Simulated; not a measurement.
All numbers below come from DFT PBE, scalar-relativistic, plane waves, PAW. All cells share a 420 eV cutoff and Γ-centred k meshes spaced at most about 0.3 Å⁻¹ (about 0.25 or finer for metals, 2π included). No spin polarisation.

Each guess is relaxed in cell and atoms at zero pressure, on a coarse mesh first where it starts far from rest and then on a converged one. The steps can't lower the symmetry of the start, but it can rise. Energies are static (0 K, no zero-point motion).

Two unrelaxed guesses for Y2Cl3:

A.

```xyz
5
Lattice="4.7734 0.0000 0.0000 -2.3867 4.1339 0.0000 0.0000 0.0000 7.4840" Properties=species:S:1:pos:R:3 pbc="T T T"
Y     0.0000    0.0000    5.7802
Y     0.0000    0.0000    1.7039
Cl    2.3867    0.0000    0.0000
Cl   -1.1933    2.0669    0.0000
Cl    1.1933    2.0669    0.0000
```

B.

```xyz
5
Lattice="3.9197 0.0000 0.0000 0.0000 3.9197 0.0000 0.0000 0.0000 8.0122" Properties=species:S:1:pos:R:3 pbc="T T T"
Y     1.9599    0.0000    2.1005
Y     0.0000    1.9599    5.9117
Cl    0.0000    1.9599    2.9264
Cl    1.9599    0.0000    5.0857
Cl    1.9599    1.9599    0.0000
```

**Question.** Which guess leads to the lower structure, and by how much?

**Answer.** B ends lower, by 1.10 eV/atom. A: P6/mmm at 29.5 Å³/atom → P6/mmm at 36.6 Å³/atom; B: P-4m2 at 24.6 Å³/atom → P-4m2 at 25.9 Å³/atom. Counting Cl atoms around Y (those within 1.25 times the shortest such distance or 1.15 times the sum of covalent radii), the end of A and the end of B both have Y 6. End of A. Conventional cell: a = 5.825 Å, c = 6.231 Å. Y is surrounded by 1 Y at 2.81 Å, 6 Cl at 3.23 Å and 1 Y at 3.42 Å; Cl is surrounded by 4 Cl at 2.91 Å and 4 Y at 3.23 Å. End of B. Conventional cell: a = 3.658 Å, c = 9.684 Å. Y has 2 Cl at 2.66 Å and 4 Cl at 2.84 Å; around Cl on a site of symmetry 2mm lie 4 Y at 2.84 Å; around Cl on a site of symmetry -4m2 lie 4 Y at 2.66 Å.

Ends held by symmetry can be saddle points. Neither end is the lowest form computed: that has space group C2/m (No. 12), is reached from a Materials Project cell and lies 0.34 eV/atom below the better end. Weakly bound directions are ill-defined at this level, which has no dispersion term (P-4m2), and this can change margins and order among such cells. In P-4m2, P6/mmm an odd number of electrons in the primitive cell allows no gap without spin; a larger cell or a magnetic state could open one. A magnetic state wasn't ruled out in cells without spin, among them P-4m2, P6/mmm. Some types were kept out of the candidates beforehand, so the set may lack a known form.
